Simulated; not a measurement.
Zone-centre phonons of InPt3 at 15 GPa: input and output

Method: DFT PBEsol, scalar-relativistic, plane waves, PAW.

Launched with:
```bash
dft run input.yaml --threads 1 --pin off --max-ram 3072MiB --backend cpu --events-out ev --progress --plain --runs-dir out
```

Input (bare energies are in eV):
```yaml
crystal:
  lattice:
    - [3.9198148965, 0.0, 0.0]
    - [0.0, 3.9198148965, 0.0]
    - [0.0, 0.0, 3.9198148965]
  atoms:
    - { symbol: In, position: [0.0, 0.0, 0.0] }
    - { symbol: Pt, position: [0.5, 0.5, 0.0] }
    - { symbol: Pt, position: [0.0, 0.5, 0.5] }
    - { symbol: Pt, position: [0.5, 0.0, 0.5] }
basis:
  ecutwfc: 420
kpoints:
  mp_grid: { grid: [12, 12, 12] }
hamiltonian:
  xc: pbesol
scf:
  occupations: { method: fermi_dirac, width: 0.15 }
output:
  eigenvalues: true
phonons:
  method: dfpt
  eigenvectors: true
```

The end of the output:
```
--- Phonons (Γ-DFPT): 3 representative perturbations + reference, on 343 of 1728 k-points (Σ response iterations 20) ---
  k mesh reduced under 8 symmetry operations, with k and −k counted as one. Each operation leaves every solved displacement unchanged or reverses it
  ASR residual: 1.275e-3 → 0.000e0 eV/Å²; symmetrization residual: 1.287e-4 eV/Å²
  ASR residual per site (eV/Å²): 8.15e-5 1.27e-3 1.27e-3 1.27e-3
  Γ frequencies (cm⁻¹): 0.00 0.00 0.00 121.47 121.47 121.47 136.04 136.04 136.04 214.59 214.59 214.59
  non-analytic LO–TO correction: not included (Born effective charges unavailable; polar crystals: no LO–TO splitting at Γ)
```

Time: 10 min on 1 thread of Arm Neoverse V1 (shared host), peak memory 2.1 GiB.

In a metal, frequencies and elastic constants depend on the k mesh and the smearing, soft modes and shear constants most. Spin–orbit coupling is left out, which can shift energies with elements as heavy as these. Other phases may be more stable at this pressure.